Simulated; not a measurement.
Structure from Materials Project entry mp-1563 (possibly hypothetical), not relaxed further.

CaSi: DFT, PBEsol, all-electron LAPW, scalar-relativistic.

```yaml
crystal:
  lattice:
    - [2.2774773913, -5.3456716411, 0.0]
    - [2.2774773913, 5.3456716411, 0.0]
    - [0.0, 0.0, 3.90539621]
  atoms:
    - { symbol: Ca, position: [0.13851436, 0.86148564, 0.75] }
    - { symbol: Ca, position: [0.86148564, 0.13851436, 0.25] }
    - { symbol: Si, position: [0.43155239, 0.56844761, 0.75] }
    - { symbol: Si, position: [0.56844761, 0.43155239, 0.25] }
kpoints:
  mp_grid: { grid: [9, 9, 9] }
  band_path:
    path:
      - [0.0, 0.0, 0.0]
      - [-0.5, 0.5, 0.0]
      - [-0.2953778171, 0.7046221829, 0.0]
      - [0.2953778171, 0.2953778171, 0.0]
      - [0.0, 0.0, 0.0]
      - [0.0, 0.0, 0.5]
      - [0.2953778171, 0.2953778171, 0.5]
      - [-0.2953778171, 0.7046221829, 0.5]
      - [-0.5, 0.5, 0.5]
    npoints: 8
scf:
  occupations: { method: fermi_dirac, width: 0.05 }
hamiltonian:
  xc: pbesol
  pseudopotentials: { kind: all_electron, lapw: { basis_error: 0.001 } }
output:
  forces: true
  stress: true
  eigenvalues: true
  populations: true
  dos: { projected: true, de: 0.2, e_range: [-14, 8] }
```

Output:

```
Ca: projections on atomic orbitals take those of the free atom 1s2 2s2 2p6 3s2 3p6 4s2, of charge +0.00 (hamiltonian.pseudopotentials.projection_atoms)
Si: projections on atomic orbitals take those of the free atom 1s2 2s2 2p6 3s2 3p2, of charge +0.00 (hamiltonian.pseudopotentials.projection_atoms)
LAPW: plane waves up to 7.163 Å⁻¹, error target 1.0e-3 eV per atom; small_component_spin mean_spin; Si in spheres of 1.220 Å, 12 of its electrons in bands, Dirac shells []; Ca in spheres of 1.387 Å, 16 of its electrons in bands, Dirac shells []
Engine: dft
Pseudopotentials: kind: all_electron
Pseudopotential: Ca, LAPW, valence charge 16, Koelling and Harmon's equation, gaussian nucleus
Pseudopotential: Si, LAPW, valence charge 12, Koelling and Harmon's equation, gaussian nucleus
Functional definition: PBEsol
  exchange = pbesol_x
  correlation = pbesol_c
Crystal: 4 atoms, lattice volume = 95.094 Å³
Basis set: ecut = 195.49486412084534 eV, 581 PW (Γ), FFT grids on a1+a2, a2, a3, exchange–correlation at level 2
Bands: 34, of which v1, the nominal top of the filled ones, is band 28 counted from 1 (27 counted from 0)
Symmetry: 8 space group operations
Space group: Cmcm (ITA 63), of the structure as read, at distance tolerance 4.6e-5 Å
k-points: 125 of 729
Non-local potential: Ca, projectors of the file, none
Non-local potential: Si, projectors of the file, none
Initial density: superposition of atomic densities (chi_scale 0.1, normalization cell, long waves kept (reshape's long-wave potential 0.02 eV rms))
Initial wavefunctions: plane waves of lowest kinetic energy (no species holds an atomic orbital)
Functional: x = pbesol(κ = 0.804, μ = 0.12345679012345678), c = pbesol(β = 0.046)
iter 1 solved again at ethr=2.08e-3 eV; its pass at ethr=1.00e-1 eV (dr2=1.17e0 eV) is discarded
SCF iter   1: F=—  HF=-52741.238457 eV  |F-HF|=—  |Δ(HF+E_count)|=         —  Δρ=2.03e-2  dr2=1.17e0  ethr=2.08e-3  ⟨swp⟩=2.0  Hψ=27576  notcnv=0
preconditioner: auto → Kerker (q_TF=auto, 2.498 Å⁻¹)  [metal: Δε(μ)=0.036 eV  Ē_g=6.475 eV  σ=0.050 eV  W_gap=0.18  n_scr=26 (ndim 8)  ℏωp=13.2 eV  f_vac=0.000  D(μ)=1.42/eV (n_scr^D=8)]
SCF iter   2: F=—  HF=-52741.133375 eV  |F-HF|=—  |Δ(HF+E_count)|=   1.05e-1  Δρ=1.50e-2  dr2=7.22e-1  ethr=2.08e-3  ⟨swp⟩=2.0  Hψ=12875  notcnv=0
iter 3 solved again at ethr=3.17e-5 eV; its pass at ethr=1.29e-3 eV (dr2=1.77e-2 eV) is discarded
SCF iter   3: F=—  HF=-52740.977138 eV  |F-HF|=—  |Δ(HF+E_count)|=   1.56e-1  Δρ=2.62e-3  dr2=1.77e-2  ethr=3.17e-5  ⟨swp⟩=2.0  Hψ=22578  notcnv=0
SCF iter   4: F=—  HF=-52740.973561 eV  |F-HF|=—  |Δ(HF+E_count)|=         —  Δρ=1.44e-3  dr2=5.88e-3  ethr=3.15e-5  ⟨swp⟩=2.6  Hψ=13313  notcnv=0
the basis was enlarged: its passes take 152.7 KiB over the memory plan, 1 of 1 planned eigensolver slots
SCF iter   5: F=—  HF=-52740.972634 eV  |F-HF|=—  |Δ(HF+E_count)|=   9.26e-4  Δρ=5.58e-4  dr2=8.43e-4  ethr=1.05e-5  ⟨swp⟩=2.9  Hψ=13102  notcnv=0
SCF iter   6: F=—  HF=-52740.972532 eV  |F-HF|=—  |Δ(HF+E_count)|=   1.02e-4  Δρ=2.19e-4  dr2=1.24e-4  ethr=1.51e-6  ⟨swp⟩=2.9  Hψ=13075  notcnv=0
SCF iter   7: F=—  HF=-52740.972507 eV  |F-HF|=—  |Δ(HF+E_count)|=   2.50e-5  Δρ=4.88e-5  dr2=4.56e-6  ethr=2.21e-7  ⟨swp⟩=3.0  Hψ=13295  notcnv=0
SCF iter   8: F=—  HF=-52740.972502 eV  |F-HF|=—  |Δ(HF+E_count)|=   5.34e-6  Δρ=1.54e-5  dr2=5.48e-7  ethr=8.15e-9  ⟨swp⟩=2.8  Hψ=13080  notcnv=0
SCF iter   9: F=-52740.972502 eV  HF=-52740.972502 eV  |F-HF|=7.55e-9  |Δ(HF+E_count)|=   2.18e-7  Δρ=5.20e-6  dr2=3.50e-8  ethr=9.79e-10  ⟨swp⟩=3.0  Hψ=13427  notcnv=0
SCF 1 converged in 9 iterations: F = -52740.972502 eV  dr2 = 3.50e-8
the search or the solves at the SCF's close seem to have found levels that the self-consistency loop had missed (the run counts 1). By its estimate they hold under 1e-12 electrons; where the run keeps them, the occupations were computed again with them
NSCF: frozen V_eff on 65 k-points
SCF converged after 9 iterations
Free energy (F): -52740.972502 eV
Harris-Foulkes:  -52740.972502 eV  (|F-HF|=7.55e-9)
Internal energy: -52740.957256 eV  (E = F + TS)
E sigma→0 (E₀):  -52740.964879 eV
Entropy (-TS):   -0.015245 eV (-3.811 meV/atom)
Fermi energy:    8.296873 eV
--- Per-component energies (eV) ---
  E_band       = -5556.695234
  E_kinetic    = 53060.798382
  E_xc         = -3028.725757
  E_electrostatic = -102773.029882  (all electrons and nuclei)
  E_smearing   = -0.015245  (= −TS)
  E_closure    = 0.000000  (closes the sum)
  E_atoms      = -52722.911048  (free atoms, spherical and without spin; not in F)
  Σ components = -52740.972502   (vs F -52740.972502, Δ=0.00e0)
  Basis errors (estimates in eV, not in F): energy 4.6e-4 per atom: plane waves 4.3e-4 (2.4e-4 summed), levels above the bands 1.3e-29, relativity 6.6e-9, radial functions 3.8e-5, core shells 1.9e-7; eigenvalues (radial functions only) 2.8e-6; not estimated: angular momenta, meshes, grids; target (lapw.basis_error) 1.0e-3; muffin-tin radii Si 1.220 Å, Ca 1.387 Å
--- Forces (eV/Å), atoms counted from 1 ---
  atom   1  Ca     0.00000000    -0.02325711     0.00000000
  atom   2  Ca     0.00000000     0.02325711     0.00000000
  atom   3  Si     0.00000000     0.08365693     0.00000000
  atom   4  Si     0.00000000    -0.08365693     0.00000000
  max |Σ_I F_I| component: 0.00e0 eV/Å
--- Stress (GPa, compression-positive) ---
       -2.227590       0.000000       0.000000
        0.000000      -1.004923       0.000000
        0.000000       0.000000      -1.791634
  P = ⅓ Tr σ = -1.6747 GPa (-16.747 kbar)
--- Band table (eV; the first three rows and the last of 125) ---
  k-point 0: bands = ["-319.7007", "-319.7007", "-319.6995", "-319.6995", "-319.6930", "-319.6930", "-125.2066", "-125.2043", "-81.5098", "-81.4979", "-81.4858", "-81.4799", "-81.4585", "-81.4570", "-32.5262", "-32.4950", "-13.7665", "-13.6632", "-13.6347", "-13.6109", "-13.5588", "-13.5250", "-1.8779", "3.0843", "5.7217", "5.9871", "6.4757", "7.9692", "9.0904", "9.2293", "11.0642", "11.3269", "11.5760", "11.7556"]
  k-point 1: bands = ["-319.7007", "-319.7007", "-319.6995", "-319.6995", "-319.6930", "-319.6930", "-125.2065", "-125.2044", "-81.5095", "-81.4984", "-81.4854", "-81.4799", "-81.4585", "-81.4570", "-32.5246", "-32.4953", "-13.7595", "-13.6611", "-13.6343", "-13.6196", "-13.5634", "-13.5383", "-1.7603", "3.0705", "5.6628", "5.8184", "6.0369", "8.7462", "8.9330", "9.1010", "10.8154", "10.9929", "11.6956", "11.7961"]
  k-point 2: bands = ["-319.7007", "-319.7007", "-319.6995", "-319.6995", "-319.6930", "-319.6930", "-125.2063", "-125.2046", "-81.5087", "-81.5000", "-81.4844", "-81.4802", "-81.4583", "-81.4571", "-32.5203", "-32.4965", "-13.7398", "-13.6553", "-13.6405", "-13.6334", "-13.5775", "-13.5724", "-1.4112", "2.7851", "4.8708", "6.0771", "6.1851", "8.3393", "8.8409", "9.4810", "10.2426", "10.4691", "11.5980", "12.1609"]
  k-point 124: bands = ["-319.7007", "-319.7007", "-319.6995", "-319.6995", "-319.6930", "-319.6930", "-125.2056", "-125.2052", "-81.5059", "-81.5040", "-81.4822", "-81.4813", "-81.4579", "-81.4576", "-32.5060", "-32.5048", "-13.7524", "-13.7441", "-13.6461", "-13.6309", "-13.5672", "-13.5603", "0.1079", "1.0309", "4.5075", "5.3539", "6.9526", "7.4449", "9.1413", "9.5845", "10.5504", "10.7195", "10.9983", "11.0739"]
--- Löwdin populations: 4 sites ---
  site symbol       q [e]
     0     Ca     18.4978
     1     Ca     18.4978
     2     Si     15.1111
     3     Si     15.1111
  spilling = 0.011502 (of n_electrons = 68.000000)
```

populations.tsv:

```
# site	symbol	l	j	q
# orbitals = lowdin
# n_electrons = 68.000000
# spilling = 0.011502
# projection_atom_Ca: 1s2 2s2 2p6 3s2 3p6 4s2
# projection_atom_Si: 1s2 2s2 2p6 3s2 3p2
0	Ca	0_1S	-	1.999986
0	Ca	0_2S	-	1.999145
0	Ca	0_3S	-	1.976590
0	Ca	0_4S	-	0.531837
0	Ca	1_2P	-	5.999984
0	Ca	1_3P	-	5.990261
1	Ca	0_1S	-	1.999986
1	Ca	0_2S	-	1.999145
1	Ca	0_3S	-	1.976590
1	Ca	0_4S	-	0.531837
1	Ca	1_2P	-	5.999984
1	Ca	1_3P	-	5.990261
2	Si	0_1S	-	1.999902
2	Si	0_2S	-	1.992517
2	Si	0_3S	-	1.487178
2	Si	1_2P	-	5.998537
2	Si	1_3P	-	3.632997
3	Si	0_1S	-	1.999902
3	Si	0_2S	-	1.992517
3	Si	0_3S	-	1.487178
3	Si	1_2P	-	5.998537
3	Si	1_3P	-	3.632997
```

Cost: the run behind this (4 atoms in its input) needed 63 s of wall time on one thread (processor not recorded). The program was a development build.
